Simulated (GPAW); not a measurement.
# TiAs (P6_3/mmc) in GPAW: equation of state

How stiff is TiAs in PBEsol, and what volume does it want? The cell is scaled to several volumes.

Everything below comes from runs of GPAW 26.7.0. Logs are shortened: lines on timing, memory, paths and dates and some standing lists are left out, and cuts for length are marked. The log counts tension as positive stress, the text compression.

### Step 1. The crystal as given

Symmetry: P6_3/mmc, No. 194, hexagonal system. Conventional cell: a = 3.680 Å, b = 3.680 Å, c = 6.024 Å, α = 90.00°, β = 90.00°, γ = 120.00°. As (site symmetry -6m2) has 6 Ti at 2.60 Å as nearest neighbours. Ti (site symmetry -3m) is surrounded by 6 As at 2.60 Å.

The cell is a database's computed one.

### Step 2. Equation of state, PBEsol

Input file run.py:

```python
from ase import Atoms
from ase.eos import EquationOfState
from ase.io import Trajectory
from ase.units import GPa
from ase.parallel import parprint
from gpaw import GPAW, PW, setup_paths

setup_paths.insert(0, '.')

atoms = Atoms(['As', 'As', 'Ti', 'Ti'],
              cell=[[3.6801875022, 0.0, 0.0],
                    [-1.8400937511, 3.1871358676, 0.0],
                    [0.0, 0.0, 6.02366704]],
              scaled_positions=[[0.3333333333, 0.6666666667, 0.25],
                                [0.6666666667, 0.3333333333, 0.75],
                                [0.0, 0.0, 0.0],
                                [0.0, 0.0, 0.5]],
              pbc=True)

traj = Trajectory('eos.traj', 'w')
volumes, energies = [], []
for x in [0.94, 0.96, 0.98, 1.0, 1.02, 1.04, 1.06]:
    a = atoms.copy()
    a.set_cell(atoms.cell * x**(1 / 3), scale_atoms=True)
    calc = GPAW(mode=PW(600),
                xc='PBEsol',
                kpts={'size': (8, 8, 5), 'gamma': True},
                occupations={'name': 'fermi-dirac', 'width': 0.05},
                nbands=33,
                convergence={'density': 1e-05, 'energy': 1e-05},
                maxiter=150,
                txt=f'eos-{x:.2f}.txt')
    a.calc = calc
    energies.append(a.get_potential_energy(force_consistent=True))
    volumes.append(a.get_volume())
    p = -a.get_stress()[:3].mean() / GPa
    calc.write(f'eos-{x:.2f}.gpw')
    traj.write(a)
    parprint(f'{x:.2f} {volumes[-1]:10.4f} A^3 {energies[-1]:14.6f} eV {p:9.3f} GPa', flush=True)

v0, e0, B = EquationOfState(volumes, energies, eos='birchmurnaghan').fit()
parprint(f'V0 = {v0:.4f} A^3, E0 = {e0:.6f} eV, B0 = {B / GPa:.2f} GPa')
```

Potentials or basis: PAW data sets generated in the run's folder for this functional, pw.

On the command line:

```
$ gpaw-setup -f PBEsol As Ti
$ OMP_NUM_THREADS=1 mpirun -n 4 gpaw python run.py
```

Output:

```text
__  _  _
 | _ |_)|_||  |
 |__||  | ||/\| - 26.7.0

Input parameters:
  mode=PW(ecut=600.0),
  convergence={'density': 1e-05, 'energy': 1e-05},
  kpts=MonkhorstPack(size=(8, 8, 5), gamma=True),
  maxiter=150,
  nbands=33,
  occupations=Occupations(name='fermi-dirac', width=0.05),
  xc=XC(name='PBEsol')

Diagonalizing LCAO Hamiltonian
Converting LCAO to pw mode

            As

       TiAs

       Ti

Atoms  # Å, Bohr magnetons
|   | symbol |         x |        y |        z |    initial magnetic moments |
|---|--------|-----------|----------|----------|-----------------------------|
| 0 |     As | -0.000000 | 2.081383 | 1.475175 | ( 0.0000,  0.0000,  0.0000) |
| 1 |     As |  1.802530 | 1.040691 | 4.425525 | ( 0.0000,  0.0000,  0.0000) |
| 2 |     Ti |  0.000000 | 0.000000 | 0.000000 | ( 0.0000,  0.0000,  0.0000) |
| 3 |     Ti |  0.000000 | 0.000000 | 2.950350 | ( 0.0000,  0.0000,  0.0000) |

Unit cell  # Å
| periodic |         x |        y |        z |  lengths |     angles |
|----------|-----------|----------|----------|----------|------------|
|      yes |  3.605061 | 0.000000 | 0.000000 | 3.605061 |  90.000000 |
|      yes | -1.802530 | 3.122074 | 0.000000 | 3.605061 |  90.000000 |
|      yes |  0.000000 | 0.000000 | 5.900701 | 5.900701 | 120.000000 |

Number of symmetries: 12
Symmetry operations  # r_c * U_cc + t_c -> r_c
|    | kind |            matrix            |
|----|------|------------------------------|
|  0 |  σ   |  1, 1, 0,  0,-1, 0,  0, 0, 1 |
|  1 |  S6  |  1, 1, 0, -1, 0, 0,  0, 0,-1 |
|  2 |  E   |  1, 0, 0,  0, 1, 0,  0, 0, 1 |
|  3 |  C2  |  1, 0, 0, -1,-1, 0,  0, 0,-1 |
|  4 |  C2  |  0, 1, 0,  1, 0, 0,  0, 0,-1 |
|  5 |  C3  |  0, 1, 0, -1,-1, 0,  0, 0, 1 |
|  6 |  S6  |  0,-1, 0,  1, 1, 0,  0, 0,-1 |
|  7 |  σ   |  0,-1, 0, -1, 0, 0,  0, 0, 1 |
|  8 |  σ   | -1, 0, 0,  1, 1, 0,  0, 0, 1 |
|  9 |  i   | -1, 0, 0,  0,-1, 0,  0, 0,-1 |
| 10 |  C3  | -1,-1, 0,  1, 0, 0,  0, 0, 1 |
| 11 |  C2  | -1,-1, 0,  0, 1, 0,  0, 0,-1 |

BZ-sampling:
  Number of BZ points: 320
  Number of IBZ points: 40

  Monkhorst-Pack size: [8, 8, 5]
  Monkhorst-Pack shift: [0.0625, 0.0625, 0.0]

K-points  # in reciprocal-cell coordinates
|     |                                coordinates |     weight |
|-----|--------------------------------------------|------------|
|   0 | (  0.00000000,   0.00000000,   0.00000000) | 0.00312500 |
|   1 | (  0.00000000,   0.00000000,   0.20000000) | 0.00625000 |
|   2 | (  0.00000000,   0.00000000,   0.40000000) | 0.00625000 |
|   3 | (  0.12500000,   0.00000000,  -0.40000000) | 0.01875000 |
|   4 | (  0.12500000,   0.00000000,  -0.20000000) | 0.01875000 |
|   5 | (  0.12500000,   0.00000000,   0.00000000) | 0.01875000 |
|   6 | (  0.12500000,   0.00000000,   0.20000000) | 0.01875000 |
|   7 | (  0.12500000,   0.00000000,   0.40000000) | 0.01875000 |
|   8 | (  0.25000000,  -0.12500000,   0.00000000) | 0.01875000 |
|   9 | (  0.25000000,  -0.12500000,   0.20000000) | 0.03750000 |
| ... |                                            |            |
|  39 | (  0.50000000,   0.50000000,   0.40000000) | 0.01875000 |

Plane wave coefficients: 2231
Cutoff: 600.0 eV

Spin-components: 1 (collinear spins)
Bands:           33
Projectors:      22
Spin-degeneracy: 2
Datatype:        complex128

Parallelization:
  kpt:    4
  domain: 1
  band:   1

Density:
  Valence electrons: 34.0
  Components: 1
  Grid points: [21 21 35]
  Charge: 0.0  # |e|

Potential:
  Grid points: [21 21 35]

species:
  As:
    name:    Arsenic
    Z:       33.0
    valence: 5
    core:    28
    charge:  0.0  # [|e|]
    compensation charges:
      type: gauss
      rc: 0.33  # [Å]
      lmax: 2
    cutoffs:
      filter: 1.87  # [Å]
      core: 2.96  # [Å]
    projectors
    | kind |    occ | energy [eV] | rcut [Å] |
    |------|--------|-------------|----------|
    |   4s |  2.000 |     -14.495 |    1.058 |
    |   4p |  3.000 |      -5.197 |    1.058 |
    |    s |        |      12.716 |    1.058 |
    |    p |        |      22.014 |    1.058 |
    |    d |        |       0.000 |    1.058 |

    Using partial waves for As as LCAO basis

  Ti:
    name:    Titanium
    Z:       22.0
    valence: 12
    core:    10
    charge:  0.0  # [|e|]
    compensation charges:
      type: gauss
      rc: 0.38  # [Å]
      lmax: 2
    cutoffs:
      filter: 2.23  # [Å]
      core: 1.02  # [Å]
    projectors
    | kind |    occ | energy [eV] | rcut [Å] |
    |------|--------|-------------|----------|
    |   3s |  2.000 |     -62.441 |    1.270 |
    |   4s |  2.000 |      -4.477 |    1.270 |
    |   3p |  6.000 |     -38.776 |    1.058 |
    |   4p |  0.000 |      -1.449 |    1.058 |
    |   3d |  2.000 |      -4.275 |    1.058 |
    |    d |        |      22.937 |    1.058 |

    Using partial waves for Ti as LCAO basis

Reference energy: -169314.381454  # eV

eigensolver:
  PPCG
  Converge bands: occupied
  niter=2

density mixing:
  MSR1-Mixer
  Pratt-step length: 0.05
  Maximum mixing coefficient: 0.75
  Old densities: 10
  SVD Regularization: 0.005
  Good broyden scale: 1.0
  Trust region scale: 1.0
  Backstep threshold: 4.0
  History deletion threshold: 6.0
  Fourier metric: weight=20.0, sigma=0.015

occupation numbers:
  Fermi-Dirac:
    width: 0.0500  # eV

poisson solver:
  ecut: 4800.0  # eV

xc functional:
  name: PBEsol with 2 nearest neighbor stencil

convergence criteria:
- Maximum integral of absolute [dens]ity change: 1e-05 electrons / valence electron
- Maximum [total energy] change in last 3 cyles: 1e-05 eV / valence electron
- Maximum integral of absolute [eigenst]ate change: 4e-08 eV^2 / valence electron
maximum number of iterations: 150

SCF iterations
|iter     | |      energy | eigst |  dens |
|---------|-|-------------|-------|-------|
|iter:   1| |  -28.747367 | +0.26 |       |
|iter:   2| |  -28.647917 | -2.31 | -1.21 |
|iter:   3| |  -28.337488 | -1.79 | -1.25 |
|iter:   4| |  -28.340294 | -3.06 | -1.73 |
|iter:   5| |  -28.335526 | -3.31 | -2.01 |
|iter:   6| |  -28.337230 | -4.12 | -2.54 |
|iter:   7| |  -28.335730 | -5.15 | -2.53 |
|iter:   8| |  -28.335716 | -6.05 | -3.34 |
|iter:   9| |  -28.335717c| -6.42 | -3.60 |
|iter:  10| |  -28.335717c| -7.47c| -4.52 |
|iter:  11| |  -28.335717c| -7.95c| -4.98 |
|iter:  12| |  -28.335717c| -8.57c| -5.84c|

Converged in 12 steps
Energy contributions relative to reference atoms: (reference = -169314.381454)

Energy contributions:
  Kinetic:          51.892508
  Coulomb:         -47.532175
  Zero:             -0.054161
  External:          0.000000
  Xc:              -32.625016
  Entropy:          -0.033746
  Spinorbit:         0.000000
  ----------------------------
  Free energy:     -28.352590
  Extrapolated:    -28.335717

dipole moment: (-11.482687, -19.888597, -18.794669)  # |e|*Ang

Fermi level: 9.246
Eigenvalues  # (at kpt = [0.000, 0.000, 0.000])
| band index |      eig [eV] | occ [0-2] |
|------------|---------------|-----------|
|          0 |       -47.699 |     2.000 |
|        ... |               |           |
|         10 |         2.995 |     2.000 |
|         11 |         6.239 |     2.000 |
|         12 |         6.239 |     2.000 |
|         13 |         7.770 |     2.000 |
|         14 |         8.999 |     1.986 |
|         15 |         8.999 |     1.986 |
|         16 |         9.188 |     1.521 |
|         17 |         9.188 |     1.521 |
|         18 |        10.200 |     0.000 |
|         19 |        10.251 |     0.000 |
|         20 |        10.251 |     0.000 |
|         21 |        10.931 |     0.000 |
|         22 |        10.931 |     0.000 |
|         23 |        12.676 |     0.000 |
|         24 |        13.640 |     0.000 |
|         25 |        15.044 |     0.000 |
|        ... |               |           |
|         32 |        22.246 |     0.000 |

No gap
No difference between direct/indirect transitions

Stress tensor  # eV/Ang^3
|         x |         y |         z |
|-----------|-----------|-----------|
| -0.022634 |  0.000000 |  0.000000 |
|  0.000000 | -0.022634 |  0.000000 |
|  0.000000 |  0.000000 | -0.044797 |

# Writing to eos-0.94.gpw (mode='')
```

Run time: 2.4 min. Hardware: 4 MPI ranks of Arm Neoverse V1, shared host; peak memory 0.32 GiB.

What came out:

```
Equilibrium volume                        : 17.24 Å³/atom
Bulk modulus at fixed shape and positions : 129 GPa
Pressure derivative of the bulk modulus   : 4.3
```

Energy against volume, from the lowest point:
| volume (Å³/atom) | energy (meV/atom) |
| --- | --- |
| 16.603 | 10.08 |
| 16.957 | 1.88 |
| 17.310 | 0.00 |
| 17.663 | 3.90 |
| 18.017 | 12.94 |
| 18.370 | 26.60 |
| 18.723 | 44.37 |

Caveat: the cell was scaled at fixed shape and fractional positions, which overstates the stiffness of a crystal with free parameters, most of all of layers and chains.
